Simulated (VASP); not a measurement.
Input of a VASP 6.6.1 run:

Contents of POSCAR:

```
InP
1.0
    4.1681106500      0.0000000000      0.0000000000
   -2.0840553300      3.6096897100      0.0000000000
    0.0000000000      0.0000000000      6.8399900700
In P
2 2
Direct
    0.6666666667      0.3333333333      0.5001962500
    0.3333333333      0.6666666667      0.0001962000
    0.6666666667      0.3333333333      0.8748047500
    0.3333333333      0.6666666667      0.3748047500
```

The input INCAR.step1:

```
ALGO = Normal
EDIFF = 1E-5
ENCUT = 520
GGA = PE
ISIF = 2
ISMEAR = 0
LASPH = True
LCHARG = False
LREAL = False
LWAVE = True
NBANDS = 26
NELM = 100
PREC = Accurate
SIGMA = 0.01
```

INCAR.step2

```
ALGO = Normal
EDIFF = 1E-7
ENCUT = 520
GGA = PE
HFSCREEN = 0.2079
ISIF = 2
ISMEAR = 0
ISTART = 1
LASPH = True
LCHARG = False
LHFCALC = True
LREAL = False
LWAVE = False
NBANDS = 26
NELM = 100
PREC = Accurate
PRECFOCK = Normal
SIGMA = 0.01
```

File KPOINTS:

```
k-points
0
Gamma
  3 3 2
```

Potentials or basis: VASP PAW PBE potentials, release 64 (In_d, P).

Run with:

```bash
$ cat potpaw_PBE.64/In_d/POTCAR potpaw_PBE.64/P/POTCAR > POTCAR
$ cp INCAR.step1 INCAR
$ mpirun -np 1 vasp_std > vasp.out
$ cp INCAR.step2 INCAR
$ mpirun -np 1 vasp_std > vasp.out
```

(1) What does it give for the largest force?

(2) What does it give for the band gap on the k mesh?

Results:

(1) 0.047 eV/Å.

(2) 1.50 eV, direct.

Caveat: the k mesh is coarse (spacing up to 0.58 Å⁻¹), so the values aren't converged, least of all with exact exchange; the PAW data sets were made with another functional, which shifts forces and pressure a little; spin-orbit coupling is left out, which moves the levels of the heavy elements.

Timing: the HSE06 single point behind this (4 atoms in its input) needed 7.1 min of wall time on one MPI rank of Intel Xeon Platinum 8488C (Sapphire Rapids). The host was shared with other jobs, which can slow a run.
